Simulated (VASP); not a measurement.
Be6H11 (a cell with a defect): single point with PBE

The system is Be6H11 (a cell with a defect).

```
Be H
1.0
    -2.10080    4.58641    3.89203
     2.10080   -4.58641    3.89203
     2.10080    4.58641   -3.89203
Be H
6 11
Direct
  0.16992 0.09659 0.24393
  0.82201 0.88460 0.68074
  0.63825 0.34666 0.00946
  0.31737 0.56090 0.89260
  0.73448 0.81680 0.11198
  0.20556 0.20019 0.94111
  0.29244 0.26999 0.53406
  0.63594 0.53371 0.37993
  0.67138 0.04104 0.84973
  0.15525 0.70943 0.90602
  0.93520 0.13243 0.34960
  0.68753 0.44733 0.85792
  0.55276 0.84590 0.02902
  0.03443 0.87010 0.62092
  0.19227 0.32952 0.24561
  0.21945 0.49761 0.06124
  0.39642 0.03602 0.78110
```

```yaml
Program: VASP 6.6.1
Task: single point
Functional: PBE
Potentials_or_basis: VASP PAW PBE potentials, release 64 (Be, H)
Cutoff: 520 eV
k_mesh: 2 × 2 × 2
Occupations: fermi-dirac, width 0.05 eV
Spin: no spin polarisation
Dipole_correction: no
Further_INCAR_settings: LREAL = Auto; ALGO = Normal; EDIFF = 1e-07; NBANDS = 26
```

- Pressure: -2.3 GPa
- Largest force: 2.039 eV/Å
- Band gap on the k mesh: none (metal or under the smearing width)

Forces in eV/Å, atoms in the order of the input:
```
Be  -0.900 -1.607 -0.874
Be  -1.193 -0.707 -0.515
Be   0.458 -0.230 -0.767
Be   0.902 -0.356  0.572
Be  -0.143  0.141  0.107
Be  -1.186  1.175  0.400
H    0.211  1.222  0.088
H   -0.427  0.044  0.684
H    0.441  0.344  0.361
H    0.746  0.289  0.150
H   -0.572  0.248 -0.079
H   -0.232  0.572 -0.123
H    0.186 -0.227 -0.957
H    0.186 -0.047  0.015
H    0.039  0.240 -0.038
H    0.351 -0.574  0.834
H    1.133 -0.527  0.145
```

Stress tensor (GPa, compression positive):
```
 0.39 -1.38  0.71
-1.38 -2.05  0.65
 0.71  0.65 -5.28
```

Levels at points of the mesh, in eV from the Fermi level:
| k point | band 9 | band 10 | band 11 | band 12 | band 13 | band 14 |
| --- | --- | --- | --- | --- | --- | --- |
| (0.00, 0.00, 0.00) | -4.58 | -4.25 | -3.96 | -0.21 | 2.14 | 2.34 |
| (0.50, 0.00, 0.00) | -4.24 | -4.04 | -3.63 | -0.34 | 1.92 | 2.24 |
| (0.00, 0.50, 0.50) | -4.63 | -4.09 | -3.88 | 0.91 | 1.17 | 1.98 |
| (0.00, 0.50, 0.00) | -5.05 | -4.58 | -4.06 | -1.05 | 1.37 | 2.05 |
| (0.50, 0.00, 0.50) | -5.18 | -4.65 | -4.11 | 0.37 | 0.74 | 1.19 |
| (0.50, 0.50, 0.00) | -4.94 | -4.61 | -3.98 | -0.90 | 1.42 | 2.11 |
| (0.00, 0.00, 0.50) | -5.22 | -4.65 | -4.22 | 0.21 | 0.80 | 1.81 |
| (0.50, 0.50, 0.50) | -4.23 | -3.91 | -3.48 | 0.85 | 0.96 | 1.99 |

Wall time 2 min on 1 thread of AMD EPYC 7R43 64-Core Processor (Zen 3) (shared host), peak memory 0.26 GiB.

Caveat: the k mesh is coarse (spacing up to 0.85 Å⁻¹), so the values aren't converged.
